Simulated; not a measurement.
## SrAlSiH under changes of volume

One of the cells (19.228 Å³/atom); the others are scaled copies at fixed shape and fractional positions:

```
CELL_PARAMETERS angstrom
4.22939 0.00000 0.00000
-2.11470 3.66276 0.00000
0.00000 0.00000 4.96478
ATOMIC_POSITIONS crystal
Sr 0.00000 0.00000 0.00018
Si 0.33333 0.66667 0.55473
Al 0.66667 0.33333 0.46043
H 0.66667 0.33333 0.10765
```

The cell comes from a database or a generator and needn't be the stable form of this composition.

| Quantity | Value |
| --- | --- |
| Program | unnamed code |
| Functional | PBE |
| Potentials or basis | built-in PAW |
| Cutoff | 420 eV (not typed: the program's choice for these potentials) |
| k mesh | 7 × 7 × 6 |
| Occupations | fermi-dirac, width 0.05 eV |
| Spin | no spin polarisation |

| volume (Å³/atom) | energy over the lowest point (meV/atom) | pressure (GPa) | largest force (eV/Å) |
| --- | --- | --- | --- |
| 18.074 | 13.76 | 4.1 | 0.201 |
| 18.459 | 5.83 | 2.6 | 0.138 |
| 18.843 | 1.36 | 1.2 | 0.080 |
| 19.228 | 0.00 | 0.0 | 0.025 |
| 19.612 | 1.46 | -1.2 | 0.026 |
| 19.997 | ? | ? | ? |
| 20.381 | 11.79 | -3.1 | 0.119 |

What does the run at 19.997 Å³/atom give?

Energy over the lowest point 5.48 meV/atom; pressure -2.2 GPa; largest force 0.074 eV/Å.

Worked out: A Birch-Murnaghan fit of order 3 (a polynomial in V^(-2/3)) to the other rows has its minimum at 19.21 Å³/atom with B0 = V·E''(V) = 59 GPa and B' = 4.0 at fixed shape and positions, which overstates the stiffness. It gives 5.48 meV/atom at 19.997 Å³/atom, against the run's 5.48, and -dE/dV = -2.2 GPa, against -2.2.

Energies are extrapolated to zero smearing.

Cost: 7 timed runs behind this (PBE single point; inputs of 4 atoms) took 3 to 4.8 s of wall time each (median 3.6 s), on 2 threads of AMD EPYC 7R43 (Zen 3). Launch command: `dft run input.yaml --threads 2 --pin off --max-ram 5120MiB --backend cpu --events-out ev --progress --plain --runs-dir out`. The hosts were shared, and the program was a development build.
